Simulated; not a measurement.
**ScPd: moving Sc off its site**

ScPd, Pm-3m, a = 3.283 Å (as given, not relaxed at this level: -6.0 GPa). The structure is a COD entry; whether it is the stable form wasn't checked. The program: LDA, PAW, 420 eV, Γ-centred 14×14×14 mesh on 2 atoms, Gaussian smearing 0.15 eV; no spin polarisation.

```
CELL_PARAMETERS angstrom
3.28300 0.00000 0.00000
0.00000 3.28300 0.00000
0.00000 0.00000 3.28300
ATOMIC_POSITIONS crystal
Sc 0.50000 0.50000 0.50000
Pd 0.00000 0.00000 0.00000
```

Atom 1 (Sc) moves by x along the unit vector (-0.577, -0.577, -0.577), with its periodic images; all else is held. y is the free energy of the cell over the start, F the force along the path summed over the moved atoms. Symmetry makes y even in x.

| x (Å) | y (meV) | F (eV/Å) |
| --- | --- | --- |
| -0.5000 | ? | ? |
| -0.2500 | 86.6 | 0.74 |
| 0.0000 | 0.0 | 0.00 |
| 0.1250 | 20.6 | -0.33 |
| 0.3125 | 140.9 | -1.00 |
| 0.3750 | 213.1 | -1.32 |
| 0.4375 | 306.7 | -1.69 |

Problem. Fit y = c2 x² + c4 x⁴ to the energies of the other rows, give the force constant, and predict energy and force of the missing row.

Solution. Least squares on the rows shown. y = 1278.3 x² + 1691.0 x⁴. The force constant is 2 c2 = 2.56 eV/Å², for the cell as given, at -6.0 GPa (for all images moving together, not for a lone atom). With two atoms in a cubic cell this is the optical mode at Γ (in a metal it hangs on mesh and smearing): ω = 521.5 √(2 c2/μ) = 148 cm⁻¹ for μ = 31.60 u. The force −dy/dx at the missing row is 2.12 eV/Å (computed 2.15). At x = -0.5000 the fit asked for gives 425.3 meV. The run gave 426.3 meV, so the fit is 1.0 meV too low, a small miss on the scale of the series.

Run times: 6 of the runs behind this (LDA single point; inputs of 2 atoms) needed 2 to 7.2 s of wall time each (median 7.1 s), on one thread (processor not recorded). The program was a development build.
